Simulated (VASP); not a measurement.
# ZrS (Fm-3m) in VASP: settings compared, part 2 of 3

VASP 6.6.1.

## (3) Relaxation of cell and atoms, PBE

File INCAR:

```
PREC = Accurate ; ENCUT = 900
EDIFF = 1E-6 ; ISMEAR = -1
SIGMA = 0.05 ; LREAL = False
LASPH = True ; NELM = 60
ALGO = Normal ; ISIF = 3
LWAVE = False ; LCHARG = False
GGA = PE ; IBRION = 2
NSW = 40 ; EDIFFG = -0.005
```

File KPOINTS:

```
regular mesh
0
Gamma
  9 9 9
```

File POSCAR:

```
ZrS
1.0
    0.0000000000      2.6250000000      2.6250000000
    2.6250000000      0.0000000000      2.6250000000
    2.6250000000      2.6250000000      0.0000000000
Zr S
1 1
Direct
    0.0000000000      0.0000000000      0.0000000000
    0.5000000000      0.5000000000      0.5000000000
```

Potentials or basis: VASP PAW PBE potentials, release 64 (Zr_sv, S_h).

Command:

```bash
$ cat potpaw_PBE.64/Zr_sv/POTCAR potpaw_PBE.64/S_h/POTCAR > POTCAR
$ mpirun -np 1 vasp_std > vasp.out
```

OUTCAR:

```text
PREC = Accurate
   ENCUT = 900
   EDIFF = 1E-6
   ISMEAR = -1
   LREAL = False
   LASPH = True
   NELM = 60
   ISIF = 3
   GGA = PE
   IBRION = 2
   NSW = 40
   EDIFFG = -0.005

 ion  position               nearest neighbor table
   1  0.000  0.000  0.000-   2 2.62   2 2.62   2 2.62   2 2.62   2 2.62   2 2.62
   2  0.500  0.500  0.500-   1 2.62   1 2.62   1 2.62   1 2.62   1 2.62   1 2.62

  LATTYP: Found a face centered cubic cell.
 ALAT       =     5.2500000000

  Lattice vectors:

 A1 = (   0.0000000000,   2.6250000000,   2.6250000000)
 A2 = (   2.6250000000,   0.0000000000,   2.6250000000)
 A3 = (   2.6250000000,   2.6250000000,   0.0000000000)

Analysis of symmetry for initial positions (statically):
=====================================================================
 Subroutine PRICEL returns:
 Original cell was already a primitive cell.

 Routine SETGRP: Setting up the symmetry group for a
 face centered cubic supercell.

 Subroutine GETGRP returns: Found 48 space group operations
 (whereof 48 operations were pure point group operations)
 out of a pool of 48 trial point group operations.

The static configuration has the point symmetry O_h .

Analysis of symmetry for dynamics (positions and initial velocities):
=====================================================================
 Subroutine PRICEL returns:
 Original cell was already a primitive cell.

 Routine SETGRP: Setting up the symmetry group for a
 face centered cubic supercell.

 Subroutine GETGRP returns: Found 48 space group operations
 (whereof 48 operations were pure point group operations)
 out of a pool of 48 trial point group operations.

The dynamic configuration has the point symmetry O_h .

 Subroutine INISYM returns: Found 48 space group operations
 (whereof 48 operations are pure point group operations),
 and found     1 'primitive' translations

----------------------------------------------------------------------------------------

                                     Primitive cell

  volume of cell :      36.1758

  direct lattice vectors                    reciprocal lattice vectors
     0.000000000  2.625000000  2.625000000    -0.190476190  0.190476190  0.190476190
     2.625000000  0.000000000  2.625000000     0.190476190 -0.190476190  0.190476190
     2.625000000  2.625000000  0.000000000     0.190476190  0.190476190 -0.190476190

  length of vectors
     3.712310601  3.712310601  3.712310601     0.329914440  0.329914440  0.329914440

  position of ions in fractional coordinates (direct lattice)
     0.000000000  0.000000000  0.000000000
     0.500000000  0.500000000  0.500000000

  ion indices of the primitive-cell ions
   primitive index   ion index
                 1           1
                 2           2

----------------------------------------------------------------------------------------

 KPOINTS: regular mesh

Automatic generation of k-mesh.
 Grid dimensions read from file:
 generate k-points for:    9    9    9

 Generating k-lattice:

  Cartesian coordinates                     Fractional coordinates (reciprocal lattice)
    -0.021164021  0.021164021  0.021164021     0.111111111  0.000000000  0.000000000
     0.021164021 -0.021164021  0.021164021     0.000000000  0.111111111  0.000000000
     0.021164021  0.021164021 -0.021164021     0.000000000  0.000000000  0.111111111
[... 53 lines left out ...]
   LSORBIT =      F    spin-orbit coupling
   LASPH  =      T    aspherical Exc in radial PAW
   ENCUT  =  900.0 eV  66.15 Ry    8.13 a.u.   9.08  9.08  9.08*2*pi/ulx,y,z
   NELM   =     60;   NELMIN=  2; NELMDL= -5     # of ELM steps
   EDIFF  = 0.1E-05   stopping-criterion for ELM
   LREAL  =      F    real-space projection
   EDIFFG = -.5E-02   stopping-criterion for IOM
   NSW    =     40    number of steps for IOM
   IBRION =      2    ionic relax: 0-MD 1-quasi-New 2-CG
   NFREE  =      1    steps in history (QN), initial steepest desc. (CG)
   ISIF   =      3    stress and relaxation
   ISYM   =      2    0-nonsym 1-usesym 2-fastsym
   POTIM  = 0.5000    time-step for ionic-motion
   TEBEG  =    0.0;   TEEND  =   0.0 temperature during run
   PSTRESS=    0.0 pullay stress
   NELECT =      18.0000    total number of electrons
   NUPDOWN=      -1.0000    fix difference up-down
   EMIN   =  10.00;   EMAX   =-10.00  energy-range for DOS
   EFERMI =   0.00;   METHOD = LEGACY
   ISMEAR =    -1;   SIGMA  =   0.05  broadening in eV -4-tet -1-fermi 0-gaus
   EFERMI_NEDOS =   21; number of points for ismear=-14 and -15
   IALGO  =     38    algorithm
   IMIX   =      4    mixing-type and parameters
     AMIX     =   0.40;   BMIX     =  1.00
     AMIX_MAG =   1.60;   BMIX_MAG =  1.00
  volume/ion in A,a.u.               =      18.09       122.06
  Fermi-wavevector in a.u.,A,eV,Ry     =   1.297258  2.451462 22.896950  1.682878
  Thomas-Fermi vector in A             =   2.428662
   LORBIT       =      0    0 simple, 1 ext, 2 COOP (PROOUT), +10 PAW based schemes
   GGA     = PE    functional components
   LHFCALC =     F    Hartree Fock is set to
   AEXX    =    0.0000 exact exchange contribution
   IVDW    =     0    specifies the selected vdW correction
   LEPSILON=     F    determine dielectric tensor
   LRPA    =     F    only Hartree local field effects (RPA)
 conjugate gradient relaxation of ions
 non-spin polarized calculation
  energy-cutoff  :      900.00
  volume of cell :       36.18
 maximum number of plane-waves:      2233
   NGX = 19   NGY = 19   NGZ = 19

--------------------------------------- Ionic step        1  -------------------------------------------

 number of electron      18.0000000 magnetization

 Free energy of the ion-electron system (eV)
  ---------------------------------------------------
  ext. energy  EPLUGINS =         0.00000000
  ---------------------------------------------------
  free energy    TOTEN  =       -15.40932266 eV

  energy without entropy =      -15.39737352  energy(sigma->0) =      -15.40334809

------------------------ aborting loop because EDIFF is reached ----------------------------------------

  FORCE on cell =-STRESS in cart. coord.  units (eV):
  Direction    XX          YY          ZZ          XY          YZ          ZX
  --------------------------------------------------------------------------------------
  -------------------------------------------------------------------------------------
  Total       -0.3491609     -0.3491609     -0.3491609      0.0000000      0.0000000     -0.0000000
  in kB      -15.4638740    -15.4638740    -15.4638740      0.0000000      0.0000000     -0.0000000
  external PRESSURE =     -15.4638740 kB  Pullay stress =       0.0000000 kB
[... 59 lines left out ...]
--------------------------------------- Ionic step        3  -------------------------------------------

 number of electron      18.0000000 magnetization

 Free energy of the ion-electron system (eV)
  ---------------------------------------------------
  ext. energy  EPLUGINS =         0.00000000
  ---------------------------------------------------
  free energy    TOTEN  =       -15.41139656 eV

  energy without entropy =      -15.39970382  energy(sigma->0) =      -15.40555019

 E-fermi :  11.1570     XC(G=0): -11.4256

 val. band max:       11.0684641755   @ k =   0.4444   0.1111   0.0000
 cond. band min:      11.1860005777   @ k =  -0.4444   0.2222   0.1111
 fundamental gap:      0.1175364021
 Fermi energy:        11.1570465834

 k-point     1 :       0.0000    0.0000    0.0000
  band No.  band energies     occupation
      1     -38.7793      2.00000
      2     -16.7478      2.00000
      3     -16.7478      2.00000
      4     -16.7478      2.00000
      5      -4.7111      2.00000
      6       7.6472      2.00000
      7       7.6472      2.00000
      8       7.6472      2.00000
      9       9.8369      2.00000
     10       9.8369      2.00000
     11       9.8369      2.00000
     12      10.5194      1.99999
     13      10.5194      1.99999
[... 354 lines left out ...]
  band No.  band energies     occupation
      1     -38.7444      2.00000
      2     -17.0221      2.00000
      3     -16.8561      2.00000
      4     -16.8561      2.00000
      5      -3.8520      2.00000
      6       4.8108      2.00000
      7       6.7032      2.00000
      8       6.7032      2.00000
      9       7.7793      2.00000
     10      11.6747      0.00006
     11      13.5928      0.00000
     12      13.5928      0.00000
     13      14.3541      0.00000

 [... further k-points ...]

------------------------ aborting loop because EDIFF is reached ----------------------------------------

  FORCE on cell =-STRESS in cart. coord.  units (eV):
  Direction    XX          YY          ZZ          XY          YZ          ZX
  --------------------------------------------------------------------------------------
  -------------------------------------------------------------------------------------
  Total       -0.0014100     -0.0014100     -0.0014100      0.0000000      0.0000000      0.0000000
  in kB       -0.0631867     -0.0631867     -0.0631867      0.0000000      0.0000000      0.0000000
  external PRESSURE =      -0.0631867 kB  Pullay stress =       0.0000000 kB
[... 17 lines left out ...]
  FREE ENERGIE OF THE ION-ELECTRON SYSTEM (eV)
  ---------------------------------------------------
  free  energy   TOTEN  =       -15.4113965582 eV

  energy  without entropy=      -15.3997038155  energy(sigma->0) =      -15.40555019

 reached required accuracy - stopping structural energy minimisation
```

OSZICAR:

```text
N       E                     dE             d eps       ncg     rms          rms(c)
DAV:   1     0.170960624541E+03    0.17096E+03   -0.13212E+04   910   0.208E+03
DAV:   2    -0.629079185960E+01   -0.17725E+03   -0.17084E+03  1040   0.396E+02
[... 24 lines left out ...]
DAV:   1    -0.154330765896E+02   -0.24436E-01   -0.67989E-01  1005   0.871E+00    0.147E+00
DAV:   2    -0.154143601977E+02    0.18716E-01   -0.51170E-02  1010   0.255E+00    0.459E-01
DAV:   3    -0.154108670533E+02    0.34931E-02   -0.21745E-02  1398   0.119E+00    0.220E-01
DAV:   4    -0.154111674442E+02   -0.30039E-03   -0.61645E-04  1095   0.260E-01    0.909E-02
DAV:   5    -0.154113629948E+02   -0.19555E-03   -0.37450E-04  1307   0.123E-01    0.459E-02
DAV:   6    -0.154113965672E+02   -0.33572E-04   -0.64217E-05  1525   0.558E-02    0.131E-02
DAV:   7    -0.154113965582E+02    0.89274E-08   -0.21825E-06  1045   0.121E-02
   3 F= -.15411397E+02 E0= -.15405550E+02  d E =-.207390E-02
```

Run time: 82 s. Hardware: 1 thread of Intel Xeon Platinum 8375C at 2.90GHz (Ice Lake), shared host; peak memory 0.23 GiB.

What came out:

```yaml
Free_energy: -15.4114 eV
Relaxed_volume: 17.88 Å³/atom
Relaxed_cell: a = 3.698 Å, b = 3.698 Å, c = 3.698 Å, α = 60.00°, β = 60.00°, γ = 60.00°
Space_group_after_relaxing_to_0.05_Å: Fm-3m (No. 225)
Energy_gained_by_relaxing: 1.0 meV/atom
Ionic_steps: 3
Pressure_after_relaxing: 0.0 GPa
```

Step by step:
| step | energy change (eV) | largest force (eV/Å) | pressure (GPa) | volume (Å³) |
| --- | --- | --- | --- | --- |
| 1 | 0.0000 | 0.0000 | -1.55 | 36.18 |
| 2 | 0.0007 | 0.0000 | 1.86 | 35.27 |
| 3 | -0.0021 | 0.0000 | -0.01 | 35.75 |

Final structure:
```
Zr S
1.0
     0.00000    2.61469    2.61469
     2.61469    0.00000    2.61469
     2.61469    2.61469    0.00000
Zr S
1 1
Direct
  0.00000 0.00000 0.00000
  0.50000 0.50000 0.50000
```

Caveat: the bands computed are all filled at some k points, so no gap is given.

[end of part 2 of 3]
